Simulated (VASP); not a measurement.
The system is GdS.

```
Gd S
1.0
     0.00000    2.79560    2.79560
     2.79560    0.00000    2.79560
     2.79560    2.79560    0.00000
Gd S
1 1
Direct
  0.00000 0.00000 0.00000
  0.50000 0.50000 0.50000
```

The cell comes from a database or a generator and needn't be the stable form of this composition.

* Program: VASP 6.6.1
* Task: single point
* Functional: PBE
* Potentials or basis: VASP PAW PBE potentials, release 64 (Gd, S)
* Cutoff: 520 eV
* k mesh: 8 × 8 × 8
* Occupations: fermi-dirac, width 0.05 eV
* Spin: collinear spin, ferromagnetic start
* Starting moments: [7.0, 0.0] μB

On this cell: pressure 0.8 GPa; largest force zero by symmetry; net moment 6.75 μB per cell; site moments Gd +6.62; S -0.03 μB; band gap on the k mesh none (metal or under the smearing width).

The same run follows on a disturbed copy (atoms moved at random, drawn with an rms of 0.05 Å):

```
Gd S
1.0
     0.00000    2.79560    2.79560
     2.79560    0.00000    2.79560
     2.79560    2.79560    0.00000
Gd S
1 1
Direct
  0.99187 0.98908 0.01195
  0.49044 0.49300 0.50811
```

Question: What changes?

Answer: The energy (extrapolated to zero smearing) moves by +0.5 meV/atom; pressure 0.8 GPa; largest force 0.116 eV/Å; net moment 6.75 μB per cell; site moments Gd +6.62; S -0.03 μB; band gap on the k mesh none (metal or under the smearing width).

Forces on the atoms (eV/Å):
```
Gd   0.002 -0.104  0.049
S   -0.002  0.104 -0.049
```

Caveats: spin-orbit coupling is left out, which moves the levels of the heavy elements; a cell with one magnetic atom can't hold antiferromagnetic order, which such compounds often take; without U or exact exchange the f levels are misplaced, which can shift volumes.

Of two timed runs behind this (PBE single point; inputs of 2 atoms), the shorter took 69 s of wall time and the longer 9.2 min, on one MPI rank of Intel Xeon Platinum 8559C (Emerald Rapids). Launch command: `mpirun -np 1 vasp_std > vasp.out`. The hosts were shared with other jobs, which can slow a run.
